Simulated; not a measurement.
A relaxation computed with an electronic-structure code, from input to last step.

```yaml
crystal:
  lattice:
    - [1.9007360694, 1.0973904813, 7.3922001681]
    - [-1.9007360694, 1.0973904813, 7.3922001681]
    - [0.0, -2.1947809627, 7.3922001681]
  atoms:
    - { symbol: K, position: [0.0, 0.0, 0.0] }
    - { symbol: Cr, position: [0.5, 0.5, 0.5], spin: 3.21 }
    - { symbol: Se, position: [0.77277, 0.77277, 0.77277] }
    - { symbol: Se, position: [0.22723, 0.22723, 0.22723] }
basis:
  ecutwfc: 420
kpoints:
  mp_grid: { grid: [9, 9, 9] }
hamiltonian:
  xc: pbe
scf:
  occupations: { method: gaussian, width: 0.02 }
output:
  forces: true
  stress: true
  eigenvalues: true
  populations: true
  write_density: true
  write_potential: true
  elf: true
  volumetric_format: npy
magnetization:
  spin_polarized: true
relax:
  adjacent_minimum: "off"
  f_tol: 0.01
  max_steps: 40
```

```bash
dft run input.yaml --threads 1 --pin off --max-ram 2560MiB --backend cpu --events-out ev --progress --plain --runs-dir out
```

Method: DFT PBE, scalar-relativistic, plane waves, PAW.

Of 4 frames 3 are shown, positions in Å and forces in eV/Å; the SCF threshold varies from step to step.

```xyz
4
Lattice="1.9007 1.0974 7.3922 -1.9007 1.0974 7.3922 0.0000 -2.1948 7.3922" Properties=species:S:1:pos:R:3:forces:R:3 pbc="T T T" step=1 free_energy_over_end_meV_per_atom=0.34
K     0.0000    0.0000    0.0000    0.0000    0.0000    0.0000
Cr    0.0000    0.0000   11.0883    0.0000    0.0000    0.0000
Se    0.0000    0.0000   17.1374    0.0000    0.0000    0.1145
Se    0.0000    0.0000    5.0392    0.0000    0.0000   -0.1145
4
Lattice="1.9007 1.0974 7.3922 -1.9007 1.0974 7.3922 0.0000 -2.1948 7.3922" Properties=species:S:1:pos:R:3:forces:R:3 pbc="T T T" step=2 free_energy_over_end_meV_per_atom=0.12
K     0.0000    0.0000    0.0000    0.0000    0.0000    0.0000
Cr    0.0000    0.0000   11.0883    0.0000    0.0000    0.0000
Se    0.0000    0.0000   17.1566    0.0000    0.0000   -0.0688
Se    0.0000    0.0000    5.0200    0.0000    0.0000    0.0688
4
Lattice="1.9007 1.0974 7.3922 -1.9007 1.0974 7.3922 0.0000 -2.1948 7.3922" Properties=species:S:1:pos:R:3:forces:R:3 pbc="T T T" step=4 free_energy_over_end_meV_per_atom=0.00
K     0.0000    0.0000    0.0000    0.0000    0.0000    0.0000
Cr    0.0000    0.0000   11.0883    0.0000    0.0000    0.0000
Se    0.0000    0.0000   17.1495    0.0000    0.0000   -0.0005
Se    0.0000    0.0000    5.0271    0.0000    0.0000    0.0005
```

The cell holds one magnetic atom, so it can only be ferromagnetic; an antiferromagnetic order may lie lower.

The PBE relaxation behind this (4 atoms in its input) took 89 s of wall time on one thread (processor not recorded). The program was a development build.
